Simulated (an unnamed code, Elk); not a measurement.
Deep levels in ScCu

```
CELL_PARAMETERS angstrom
3.24087 0.00000 0.00000
0.00000 3.24087 0.00000
0.00000 0.00000 3.24087
ATOMIC_POSITIONS crystal
Sc 0.50000 0.50000 0.50000
Cu 0.00000 0.00000 0.00000
```

Atoms are numbered in the order listed.

Structure from Materials Project entry mp-1169 (possibly hypothetical), not relaxed further.

All numbers below come from Elk 11.2.3 with local patches, DFT, PBE, all-electron APW+lo, Dirac cores, scalar-relativistic bands.

The runs use a Γ-centred 10×10×10 k mesh, Fermi–Dirac smearing of 0.0544 eV, R·Kmax = 8 on the mean sphere radius, lmax = 10, no spin polarisation; the unnamed code's LAPW agrees with Elk's plain run of this crystal in finding no gap (where the two part, Elk's levels and gaps are left out).

Levels are Kohn–Sham eigenvalues in eV below the Fermi level. Cores are solved by the Dirac equation on point nuclei, without Breit or QED terms; the bands are scalar-relativistic. These are initial-state values: measured binding energies are usually larger (except deep s levels of the heaviest atoms), while splittings and shifts carry over better.

Sc1 (sphere radius 2.40 bohr, 19.12 e inside): 1s 4391.1, 2s 468.84, 2p1/2 385.85, 2p3/2 381.21
Cu2 (sphere radius 2.40 bohr, 28.24 e inside): 1s 8847.4, 2s 1060.93, 2p1/2 929.18, 2p3/2 908.68, 3s 112.99

(1) What are the spin–orbit splittings of the core shells of Sc1?

Shifts from these values (positive: deeper below the Fermi level) under changes of the run:

| change | Sc1 1s (eV) | Sc1 2p3/2 (eV) | Cu2 1s (eV) | Cu2 3s (eV) |
| --- | --- | --- | --- | --- |
| volume scaled by 0.95 | -0.20 | -0.20 | +0.12 | +0.14 |
| functional PBEsol | ? | -0.34 | ? | -0.33 |

(2) Fill in "Sc1 1s (eV)" for the row "functional PBEsol".

(3) What belongs in the row "functional PBEsol", column "Cu2 1s (eV)"?

Answers

(1) 2p 4.6 eV.

(2) -5.71.

(3) -8.19.

Wall time of the runs with 2 atoms in the input: unnamed code, 16 s. They ran on one thread (processor not recorded). The unnamed code was a development build.
